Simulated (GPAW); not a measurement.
The system is SiC (Moissanite 3C).

```
Si C
1.0
     0.00000    2.17900    2.17900
     2.17900    0.00000    2.17900
     2.17900    2.17900    0.00000
Si C
1 1
Direct
  0.00000 0.00000 0.00000
  0.75000 0.75000 0.75000
```

```yaml
Program: GPAW 26.7.0
Task: relaxation of cell and atoms
Functional: BLYP
Potentials_or_basis: PAW data sets generated in the run's folder for this functional
Cutoff: 800 eV
Basis: pw
k_mesh: 10 × 10 × 10
Occupations: fermi-dirac, width 0.05 eV
Spin: no spin polarisation
```

At the start: pressure 8.7 GPa; volume 10.35 Å³/atom.

Question: How do energy, volume and symmetry change on relaxing?

Answer: Over 6 steps the energy falls by 11.9 meV/atom and the volume is 10.79 Å³/atom (+4.3 %); space group F-43m (No. 216, to 0.05 Å).

The path:
```csv
step,energy change (eV),largest force (eV/Å),pressure (GPa),volume (Å³)
1,0.0000,0.0000,8.72,20.69
2,-0.0088,0.0000,6.78,20.87
3,-0.0194,0.0000,3.47,21.18
4,-0.0238,0.0000,-0.33,21.58
5,-0.0238,0.0000,-0.31,21.58
6,-0.0238,0.0000,-0.28,21.58
```

Final structure:
```
CELL_PARAMETERS angstrom
0.00000 2.20957 2.20957
2.20957 0.00000 2.20957
2.20957 2.20957 0.00000
ATOMIC_POSITIONS crystal
Si 0.00000 0.00000 0.00000
C 0.75000 0.75000 0.75000
```

Caveat: the real-space grid changes only in steps as the cell moves.

Run time: the BLYP cell relaxation behind this (2 atoms in its input) took 62 s of wall time on one thread of Arm Neoverse V1. The host was shared with other jobs.
